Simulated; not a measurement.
A relaxation computed with an electronic-structure code, from input to last step.

```yaml
crystal:
  lattice:
    - [2.5446159776, -4.883582786, 0.0485106278]
    - [2.5446159776, 4.883582786, 0.0485106278]
    - [-1.1135860823, 0.0, 4.9806302937]
  atoms:
    - { symbol: Li, position: [0.3356886903, 0.6643113097, 0.5] }
    - { symbol: Li, position: [0.6643113097, 0.3356886903, 0.5] }
    - { symbol: Nb, position: [0.1559576217, 0.8440423783, 0.0] }
    - { symbol: Nb, position: [0.8440423783, 0.1559576217, 0.0] }
    - { symbol: O, position: [0.8027296712, 0.8027296712, 0.7975765104] }
    - { symbol: O, position: [0.1972703288, 0.1972703288, 0.2024234896] }
    - { symbol: O, position: [0.0353073994, 0.4517977684, 0.7636686879] }
    - { symbol: O, position: [0.5482022316, 0.9646926006, 0.2363313121] }
    - { symbol: O, position: [0.9646926006, 0.5482022316, 0.2363313121] }
    - { symbol: O, position: [0.4517977684, 0.0353073994, 0.7636686879] }
basis:
  ecutwfc: 500
kpoints:
  mp_grid: { grid: [6, 6, 6] }
hamiltonian:
  xc: r2scan
scf:
  occupations: { method: gaussian, width: 0.02 }
output:
  forces: true
  stress: true
  eigenvalues: true
  write_density: true
  write_potential: true
  elf: true
  volumetric_format: npy
relax:
  adjacent_minimum: "off"
  f_tol: 0.01
  max_steps: 30
  cell: { stress_tol: 0.1, fix: [volume] }
```

```bash
dft run input.yaml --threads 2 --pin off --max-ram 5120MiB --backend cpu --events-out ev --progress --plain --runs-dir out
```

These are results of DFT r2SCAN, scalar-relativistic, plane waves, PAW, not measurements.

The volume is held at 1.03 times that of the relaxed cell.

Of 8 frames 7 are shown, positions in Å and forces in eV/Å; the SCF threshold varies from step to step. Steps run on the plane waves of an earlier cell, with a Pulay correction in the pressure. The basis is chosen afresh for the last frame, the zero of the energies, and at times for earlier ones too; energy and pressure step there, also at an unchanged geometry.

```xyz
10
Lattice="2.5446 -4.8836 0.0485 2.5446 4.8836 0.0485 -1.1136 0.0000 4.9806" Properties=species:S:1:pos:R:3:forces:R:3 pbc="T T T" step=1 free_energy_over_end_meV_per_atom=4.72 pressure_GPa=-5.19
Li    1.9878    1.6049    2.5388    0.0000    0.0599    0.0000
Li    1.9878   -1.6049    2.5388    0.0000   -0.0599    0.0000
Nb    2.5446    3.3603    0.0485    0.0000   -0.0198    0.0000
Nb    2.5446   -3.3603    0.0485    0.0000    0.0198    0.0000
O     3.1971    0.0000    4.0503    0.3329    0.0000    0.4300
O     0.7785    0.0000    1.0273   -0.3329    0.0000   -0.4300
O     0.3891    2.0340    3.8272   -0.1773    0.1280    0.4070
O     3.5866    2.0340    1.2505    0.1773    0.1280   -0.4070
O     3.5866   -2.0340    1.2505    0.1773   -0.1280   -0.4070
O     0.3891   -2.0340    3.8272   -0.1773   -0.1280    0.4070
10
Lattice="2.5354 -4.8667 0.0558 2.5354 4.8667 0.0558 -1.0959 0.0000 5.0132" Properties=species:S:1:pos:R:3:forces:R:3 pbc="T T T" step=2 free_energy_over_end_meV_per_atom=0.93 pressure_GPa=-2.05
Li    1.9875    1.6128    2.5624    0.0000    0.0751    0.0000
Li    1.9875   -1.6128    2.5624    0.0000   -0.0751    0.0000
Nb    2.5354    3.3448    0.0558    0.0000    0.1310    0.0000
Nb    2.5354   -3.3448    0.0558    0.0000   -0.1310    0.0000
O     3.2114    0.0000    4.1142    0.0197    0.0000   -0.0129
O     0.7635    0.0000    1.0107   -0.0197    0.0000    0.0129
O     0.3967    2.0374    3.8723   -0.0372    0.0393   -0.0511
O     3.5783    2.0374    1.2525    0.0372    0.0393    0.0511
O     3.5783   -2.0374    1.2525    0.0372   -0.0393    0.0511
O     0.3967   -2.0374    3.8723   -0.0372   -0.0393   -0.0511
10
Lattice="2.5388 -4.8489 0.0635 2.5388 4.8489 0.0635 -1.0824 0.0000 5.0221" Properties=species:S:1:pos:R:3:forces:R:3 pbc="T T T" step=3 free_energy_over_end_meV_per_atom=0.63 pressure_GPa=-1.65
Li    1.9976    1.6158    2.5746    0.0000    0.0778    0.0000
Li    1.9976   -1.6158    2.5746    0.0000   -0.0778    0.0000
Nb    2.5388    3.3351    0.0635    0.0000   -0.0394    0.0000
Nb    2.5388   -3.3351    0.0635    0.0000    0.0394    0.0000
O     3.2334    0.0000    4.1306    0.0538    0.0000    0.0486
O     0.7617    0.0000    1.0186   -0.0538    0.0000   -0.0486
O     0.4076    2.0363    3.8834   -0.0312   -0.0116   -0.0686
O     3.5875    2.0363    1.2658    0.0312   -0.0116    0.0686
O     3.5875   -2.0363    1.2658    0.0312    0.0116    0.0686
O     0.4076   -2.0363    3.8834   -0.0312    0.0116   -0.0686
10
Lattice="2.5377 -4.8545 0.0691 2.5377 4.8545 0.0691 -1.0709 0.0000 5.0163" Properties=species:S:1:pos:R:3:forces:R:3 pbc="T T T" step=4 free_energy_over_end_meV_per_atom=0.15 pressure_GPa=-1.29
Li    2.0023    1.6441    2.5773    0.0000    0.0197    0.0000
Li    2.0023   -1.6441    2.5773    0.0000   -0.0197    0.0000
Nb    2.5377    3.3385    0.0691    0.0000    0.0697    0.0000
Nb    2.5377   -3.3385    0.0691    0.0000   -0.0697    0.0000
O     3.2495    0.0000    4.1376    0.0189    0.0000    0.0279
O     0.7551    0.0000    1.0169   -0.0189    0.0000   -0.0279
O     0.4143    2.0452    3.8770   -0.0190   -0.0247   -0.0352
O     3.5902    2.0452    1.2775    0.0190   -0.0247    0.0352
O     3.5902   -2.0452    1.2775    0.0190    0.0247    0.0352
O     0.4143   -2.0452    3.8770   -0.0190    0.0247   -0.0352
10
Lattice="2.5320 -4.8680 0.0768 2.5320 4.8680 0.0768 -1.0533 0.0000 5.0109" Properties=species:S:1:pos:R:3:forces:R:3 pbc="T T T" step=5 free_energy_over_end_meV_per_atom=0.04 pressure_GPa=-1.19
Li    2.0054    1.6598    2.5822    0.0000    0.0075    0.0000
Li    2.0054   -1.6598    2.5822    0.0000   -0.0075    0.0000
Nb    2.5320    3.3532    0.0768    0.0000    0.0697    0.0000
Nb    2.5320   -3.3532    0.0768    0.0000   -0.0697    0.0000
O     3.2535    0.0000    4.1509    0.0119    0.0000    0.0224
O     0.7573    0.0000    1.0135   -0.0119    0.0000   -0.0224
O     0.4226    2.0508    3.8734    0.0360    0.0242   -0.0064
O     3.5882    2.0508    1.2911   -0.0360    0.0242    0.0064
O     3.5882   -2.0508    1.2911   -0.0360   -0.0242    0.0064
O     0.4226   -2.0508    3.8734    0.0360   -0.0242   -0.0064
10
Lattice="2.5310 -4.8675 0.0793 2.5310 4.8675 0.0793 -1.0480 0.0000 5.0126" Properties=species:S:1:pos:R:3:forces:R:3 pbc="T T T" step=6 free_energy_over_end_meV_per_atom=0.00 pressure_GPa=-1.10
Li    2.0070    1.6675    2.5856    0.0000   -0.0031    0.0000
Li    2.0070   -1.6675    2.5856    0.0000    0.0031    0.0000
Nb    2.5310    3.3542    0.0793    0.0000    0.0036    0.0000
Nb    2.5310   -3.3542    0.0793    0.0000   -0.0036    0.0000
O     3.2559    0.0000    4.1586    0.0130    0.0000    0.0062
O     0.7581    0.0000    1.0125   -0.0130    0.0000   -0.0062
O     0.4317    2.0511    3.8774   -0.0020   -0.0044   -0.0106
O     3.5822    2.0511    1.2938    0.0020   -0.0044    0.0106
O     3.5822   -2.0511    1.2938    0.0020    0.0044    0.0106
O     0.4317   -2.0511    3.8774   -0.0020    0.0044   -0.0106
10
Lattice="2.5341 -4.8628 0.0791 2.5341 4.8628 0.0791 -1.0496 0.0000 5.0113" Properties=species:S:1:pos:R:3:forces:R:3 pbc="T T T" step=8 free_energy_over_end_meV_per_atom=0.00 pressure_GPa=-1.11
Li    2.0093    1.6664    2.5848    0.0000   -0.0036    0.0000
Li    2.0093   -1.6664    2.5848    0.0000    0.0036    0.0000
Nb    2.5341    3.3497    0.0791    0.0000    0.0095    0.0000
Nb    2.5341   -3.3497    0.0791    0.0000   -0.0095    0.0000
O     3.2640    0.0000    4.1553   -0.0015    0.0000   -0.0001
O     0.7546    0.0000    1.0143    0.0015    0.0000    0.0001
O     0.4317    2.0474    3.8759    0.0055    0.0089   -0.0045
O     3.5869    2.0474    1.2937   -0.0055    0.0089    0.0045
O     3.5869   -2.0474    1.2937   -0.0055   -0.0089    0.0045
O     0.4317   -2.0474    3.8759    0.0055   -0.0089   -0.0045
```

It took 3.6 min on 2 threads of Intel(R) Xeon(R) Platinum 8375C CPU @ 2.90GHz (Ice Lake), on a shared host, peak memory 1 GiB.